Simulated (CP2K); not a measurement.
SiO2:

```
CELL_PARAMETERS angstrom
5.06339 0.00000 0.00000
0.21527 5.05881 0.00000
-2.63933 -2.52940 3.50342
ATOMIC_POSITIONS crystal
Si 0.75000 0.25000 0.50000
Si 0.00000 0.00000 0.00000
O 0.87500 0.02821 0.65321
O 0.77821 0.12500 0.15321
O 0.97179 0.62500 0.84679
O 0.37500 0.22179 0.34679
```

The cell comes from a database or a generator and needn't be the stable form of this composition.

Program: CP2K 2026.2. Alike in all runs: task band structure; no spin polarisation; cell as given; k mesh 8 × 8 × 8.

Question: Order these runs on this cell by their band gap on the k mesh, lowest first.
A. level TB-mBJ; potentials or basis POTENTIAL_UZH Si GTH-PBE-q4, O GTH-PBE-q6; TZVP-MOLOPT-PBE-GTH basis; smearing fermi-dirac 0.1 eV; EPS_DEFAULT 1.0E-10; NGRIDS 5; points a segment of the path (NPOINTS) 6; bands added on the path 2; CUTOFF of the grids 850 Ry
B. level LDA; potentials or basis GTH_POTENTIALS Si GTH-PADE-q4, O GTH-PADE-q6; TZVP-MOLOPT-PBE-GTH basis; smearing fermi-dirac 0.1 eV; EPS_DEFAULT 1.0E-9; NGRIDS 5; points a segment of the path (NPOINTS) 8; bands added on the path 2; CUTOFF of the grids 600 Ry
C. level PBEsol; potentials or basis POTENTIAL_UZH Si GTH-PBE-q4, O GTH-PBE-q6; TZVP-MOLOPT-PBE-GTH basis; smearing fermi-dirac 0.0259 eV; EPS_DEFAULT 1.0E-10; NGRIDS 5; points a segment of the path (NPOINTS) 10; bands added on the path 6; CUTOFF of the grids 600 Ry
D. level r2SCAN; potentials or basis POTENTIAL_UZH Si GTH-SCAN-q4, O GTH-SCAN-q6; TZVP-MOLOPT-SCAN-GTH basis; smearing fermi-dirac 0.01 eV; EPS_DEFAULT 1.0E-9; NGRIDS 4; points a segment of the path (NPOINTS) 6; bands added on the path 2; CUTOFF of the grids 850 Ry

Answer: B (5.68 eV), C (5.83 eV), D (6.53 eV), A (6.78 eV).

Caveats: the basis of atomic orbitals isn't converged, which shifts pressures, moduli and gaps; this is a model potential without an energy functional, so only levels have meaning (some runs).

Wall times with 6 atoms in the input: LDA band structure, 20 s; PBEsol band structure, 25 s; r2SCAN band structure, 36 s; TB-mBJ band structure, 55 s. They ran on 4 MPI ranks of Arm Neoverse V2. Launch command: `OMP_NUM_THREADS=1 mpirun -n 4 cp2k.psmp -i sio2_bands.inp -o sio2_bands.out`. This isn't a like-for-like benchmark. The hosts were shared with other jobs.
